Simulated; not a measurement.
# Two runs on GdIn

The cell is the one relaxed in the Materials Project (mp-19819), not relaxed further here; entries there can be hypothetical. The listed cell was then made from it by scaling, straining or moving an atom.

First run: DFT, PBEsol, all-electron PAW with datasets made for the crystal, scalar-relativistic.

Command: `dft run input.yaml --threads 1 --pin off --max-ram 3072MiB --backend cpu --events-out ev --progress --plain --runs-dir out` The run took about 42 s on 1 thread of a shared machine.

```yaml
crystal:
  lattice:
    - [3.7604082666, 0.0, 0.0]
    - [0.0, 3.7604082666, 0.0]
    - [0.0, 0.0, 3.6367796421]
  atoms:
    - { symbol: Gd, position: [0.0, 0.0, 0.0], spin: 7.0 }
    - { symbol: In, position: [0.5, 0.5, 0.5] }
magnetization:
  spin_polarized: true
kpoints:
  mp_grid: { grid: [9, 9, 9] }
scf:
  occupations: { method: fermi_dirac, width: 0.05 }
hamiltonian:
  xc: pbesol
  pseudopotentials: { kind: all_electron, datasets: crystal }
output:
  forces: true
  stress: true
  eigenvalues: true
  efg: { contact_densities: true }
```

Result: converged; pressure 1.24 GPa; moment 7.18 μB; 9 SCF iterations.

Where the f shell is localised, expect the real compound to differ from this run without U.

No spin–orbit coupling, which matters for the heavy atoms here.

The input is then changed:

```diff
@@ -10,5 +10,5 @@
   spin_polarized: true
 kpoints:
-  mp_grid: { grid: [9, 9, 9] }
+  mp_grid: { grid: [6, 6, 6] }
 scf:
   occupations: { method: fermi_dirac, width: 0.05 }
```

What does the second run give?

It converged; energy at zero smearing +8.6 meV/atom from the first run; pressure 1.16 GPa; moment 7.10 μB; 9 SCF iterations.

The results part of its log:

```
SCF 1 converged in 9 iterations: F = -466563.677533 eV  dr2 = 8.08e-9
  Residual-converged pass: ⟨swp⟩=3.6  Hψ=3783  notcnv=0  max |occ|·‖R‖ = 5.2e-6 eV (tolerance 5.3e-6 eV)  dr2=8.41e-9  dr2_m=5.77e-10  dr2_onsite=1.22e-8  max |Δocc| = 9.2e-10
  greatest PAW one-centre occupation: 0.994 electrons in one spin orbital (limit 2), on the Gd atom at site 0 (counted from 0), in its partial waves of l = 0
SCF converged after 9 iterations
Magnetization: 7.1030 μB (19.0515 up, 11.9485 down)
Absolute magnetization: 7.2154 μB (∫|ρ↑−ρ↓|)
Spin contamination: 0.0629 ħ² per cell (⟨S²⟩ above its minimum at these occupations)
Per-site moments (μB) at R_I (Å): [(7.01450130469534, 1.3287928458510143), (-0.04348451987502988, 1.3287928458510143)]
Free energy (F): -466563.677533 eV
Harris-Foulkes:  -466563.677533 eV  (|F-HF|=5.30e-9)
Internal energy: -466563.664742 eV  (E = F + TS)
E sigma→0 (E₀):  -466563.671137 eV
Entropy (-TS):   -0.012791 eV (-6.395 meV/atom)
Past the cutoff: the bands carry plane waves up to 1.75 times it, of which those up to 1.5 times it add -0.000477 eV an atom, each by itself; the spheres take 0.000390 eV an atom off the energy for waves past 1.75 times it
By the cutoff:   a pressure is off by up to 0.007 GPa (1.2 times the spheres' own share and the shells' term, over an atom's volume, and 0.004 GPa: a bound that held against runs at twice the plane waves)
Past the cutoffs: a stress includes 0.0022 GPa for waves and charges beyond them, in addition to the slope of what the spheres take
In the spheres:  the bands' charges fall short by 2.2e-6 e at most (sound up to 1e-3)
Fermi energy:    16.260007 eV
--- Per-component energies (eV) ---
  The terms above E_closure are by the made datasets' own strengths, without shells solved beside the bands.
--- Forces (eV/Å), atoms counted from 1 ---
  atom   1  Gd    -0.00000000     0.00000000     0.00000000
  atom   2  In     0.00000000     0.00000000     0.00000000
  max |Σ_I F_I| component: 2.21e-29 eV/Å
--- Stress (GPa, compression-positive) ---
        1.305357       0.000000       0.000000
        0.000000       1.305357       0.000000
        0.000000       0.000000       0.875145
  P = ⅓ Tr σ = 1.1620 GPa (11.620 kbar)
--- PAW observables at the nuclei: V_zz in 10²¹ V/m², potentials from the cell's mean, atoms counted from 1 ---
  atom   1  Gd V_zz =    +0.784090   η = 0.0000   by run symmetry: allowed
            electrostatic potential = -11776.366625 V   contact ρ = 3976187.173550 e/Å³   contact ρ_s (e/Å³): all electrons +5.294985, valence +46.651966
  atom   2  In V_zz =    +2.040194   η = 0.0000   by run symmetry: allowed
            electrostatic potential = -7941.357635 V   contact ρ = 1131322.801314 e/Å³   contact ρ_s (e/Å³): all electrons -4.562576, valence -4.535720
--- Band table (eV; the first three rows and the last of 80) ---
  k-point 0 ↑: bands = ["-28.8373", "-6.1966", "-6.1966", "-6.1526", "1.9389", "1.9648", "2.0491", "2.0572", "2.0572", "8.0750", "11.7484", "11.7484", "11.7577", "11.7605", "11.7605", "11.7661", "11.8153", "15.5476", "15.5729", "19.4647", "19.4647", "19.8070"]
  k-point 1 ↑: bands = ["-28.8324", "-6.2536", "-6.1892", "-6.1892", "1.9698", "1.9843", "2.0504", "2.0504", "2.0517", "8.4828", "11.7351", "11.7597", "11.7624", "11.7624", "11.7650", "11.7650", "11.8143", "15.3655", "15.6874", "18.1357", "18.1357", "19.0905"]
  k-point 2 ↑: bands = ["-28.8224", "-6.4485", "-6.1744", "-6.1744", "1.9798", "2.0368", "2.0368", "2.0567", "2.0753", "9.6063", "11.7034", "11.7473", "11.7723", "11.7723", "11.7952", "11.7952", "11.8121", "13.7372", "15.9429", "17.0213", "17.0213", "19.8677"]
  k-point 39 ↓: bands = ["-25.7130", "-4.2472", "-4.1947", "-4.1947", "2.0229", "2.0229", "2.0348", "2.1720", "2.1831", "13.5465", "13.7443", "13.7623", "13.7623", "16.8386", "16.8479", "16.8479", "16.9336", "16.9449", "16.9449", "17.2342", "21.3464", "21.3464"]
```
